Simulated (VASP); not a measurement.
# YSe: single point with PBE

YSe:

```xyz
2
Lattice="0.0000 2.8750 2.8750 2.8750 0.0000 2.8750 2.8750 2.8750 0.0000" Properties=species:S:1:pos:R:3 pbc="T T T"
Y     0.0000    0.0000    0.0000
Se    2.8750    2.8750    2.8750
```

- Program: VASP 6.6.1
- Task: single point
- Functional: PBE
- Potentials or basis: VASP PAW PBE potentials, release 64 (Y_sv, Se)
- Cutoff: 520 eV
- k mesh: 6 × 6 × 6
- Occupations: gaussian, width 0.1 eV
- Spin: no spin polarisation
- Dipole correction: no
- Further INCAR settings: ALGO = Normal; EDIFF = 1e-07; NBANDS = 16

```yaml
Pressure: 0.8 GPa
Band_gap_on_the_k_mesh: none (metal or under the smearing width)
```

Levels at points of the mesh, in eV from the Fermi level:
| k point | band 7 | band 8 | band 9 | band 10 | band 11 | band 12 |
| --- | --- | --- | --- | --- | --- | --- |
| (0.00, 0.00, 0.00) | -3.07 | -3.07 | -0.25 | -0.25 | -0.25 | 0.52 |
| (0.50, 0.00, 0.00) | -4.90 | -4.90 | 1.66 | 2.21 | 2.21 | 2.29 |
| (0.50, 0.50, 0.00) | -3.93 | -3.93 | -2.16 | 1.60 | 2.39 | 3.08 |

Run time: 13 s on 1 thread of Intel(R) Xeon(R) Platinum 8375C CPU @ 2.90GHz (Ice Lake), on a shared host, peak memory 0.18 GiB.
